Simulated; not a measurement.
**Where the states of LiCrO₂ lie**

```cif
data_structure
_symmetry_space_group_name_H-M 'R-3m:H'
_symmetry_Int_Tables_number 166
_cell_length_a 2.9010
_cell_length_b 2.9010
_cell_length_c 14.4311
_cell_angle_alpha 90.000
_cell_angle_beta 90.000
_cell_angle_gamma 120.000
_cell_volume 105.18
loop_
_atom_site_label
_atom_site_type_symbol
_atom_site_symmetry_multiplicity
_atom_site_Wyckoff_symbol
_atom_site_fract_x
_atom_site_fract_y
_atom_site_fract_z
_atom_site_occupancy
Li1 Li 3 a 0.00000 0.00000 0.00000 1
Cr1 Cr 3 b 0.66667 0.33333 0.83333 1
O1 O 6 c 0.33333 0.66667 0.90827 1
```

The runs use the primitive cell with vectors (1.451, 0.837, 4.810), (-1.451, 0.837, 4.810), (0.000, -1.675, 4.810) Å, to which the k mesh refers.

The cell comes from COD entry 1532839, which wasn't checked; take it as a given geometry.

Semilocal functionals without U often leave such compounds metallic or with too small a gap, and the real magnetic order may differ.

The magnetic state is the one reached from the start moments; no search over orders was made, so it needn't be the ground state.

Computed with DFT, PBE, all-electron LAPW, scalar-relativistic.

Sampling and basis: a Γ-centred 16×16×16 k mesh, Fermi–Dirac smearing of 0.05 eV, basis error target 1 meV/atom, spin-polarised from start moments Cr2 3 μB, ending with a cell moment of 3.00 μB.

States per eV and cell, averaged over 0.4 eV, from -7.4 to 6.4 eV, with energies (bin centres) from the valence-band top; empty bins are left out. The partial columns, the largest 5 alone, are projections on Löwdin-orthogonalised atomic shells (those that the program's projection atoms carry: the occupied ones and, for some elements, an empty d or f shell; other empty shells have no column), summed over atoms of an element and both spins. Weights on diffuse s and p shells depend on that basis and aren't pure angular character.

```tsv
E (eV)	spin-up	spin-down	O 2p	Cr 3d	O 2s	Cr 4s	Li 2s
-7.3	0.36	0.00	0.23	0.09	0.00	0.02	0.00
-6.9	0.81	0.17	0.66	0.24	0.01	0.05	0.02
-6.5	1.79	0.75	1.82	0.52	0.02	0.08	0.06
-6.1	1.41	2.07	2.69	0.52	0.04	0.08	0.09
-5.7	1.12	1.32	1.86	0.42	0.03	0.05	0.04
-5.3	1.77	1.07	2.04	0.68	0.03	0.03	0.02
-4.9	2.05	1.65	2.77	0.82	0.03	0.02	0.01
-4.5	1.21	2.16	2.64	0.63	0.04	0.02	0.01
-4.1	1.14	1.51	2.24	0.31	0.04	0.01	0.01
-3.7	1.66	1.66	2.98	0.24	0.02	0.01	0.02
-3.3	1.04	1.39	2.23	0.14	0.01	0.00	0.01
-2.9	0.55	0.96	1.42	0.06	0.00	0.00	0.01
-2.5	0.09	0.27	0.35	0.00	0.00	0.00	0.00
-1.7	0.02	0.00	0.00	0.01	0.00	0.00	0.00
-1.3	0.95	0.00	0.16	0.75	0.01	0.01	0.01
-0.9	1.85	0.00	0.30	1.51	0.01	0.02	0.01
-0.5	1.76	0.00	0.29	1.44	0.00	0.00	0.01
-0.1	2.92	0.00	0.58	2.23	0.00	0.04	0.03
1.1	0.00	0.15	0.01	0.13	0.00	0.00	0.00
1.5	0.00	0.81	0.09	0.70	0.01	0.01	0.01
1.9	0.34	1.46	0.19	1.53	0.04	0.01	0.01
2.3	2.53	1.03	0.72	2.59	0.14	0.00	0.03
2.7	2.12	2.05	0.86	3.14	0.08	0.01	0.02
3.1	0.00	2.06	0.14	1.87	0.01	0.01	0.01
3.5	0.00	1.37	0.24	0.98	0.09	0.00	0.02
3.9	0.00	3.47	0.76	2.47	0.13	0.00	0.02
4.3	0.00	0.10	0.02	0.07	0.01	0.00	0.00
4.7	0.01	0.00	0.00	0.00	0.01	0.00	0.00
5.1	0.04	0.01	0.00	0.00	0.02	0.01	0.01
5.5	0.07	0.04	0.01	0.00	0.04	0.03	0.03
5.9	0.11	0.07	0.02	0.00	0.05	0.05	0.04
6.3	0.15	0.10	0.03	0.00	0.06	0.07	0.07
```

(1) Which of the resolved shells contributes most in the top eV of the valence band?

(2) Where is the centre of the filled Cr 3d states between -13 eV and the top of the filled states?

Results:

(1) Cr 3d, with 79 % of all states there; O 2p follows with 18 %.

(2) -2.65 eV from the valence-band top.

Cost: the run behind this (4 atoms in its input) took 11 min on one thread (processor not recorded). The program was a development build.
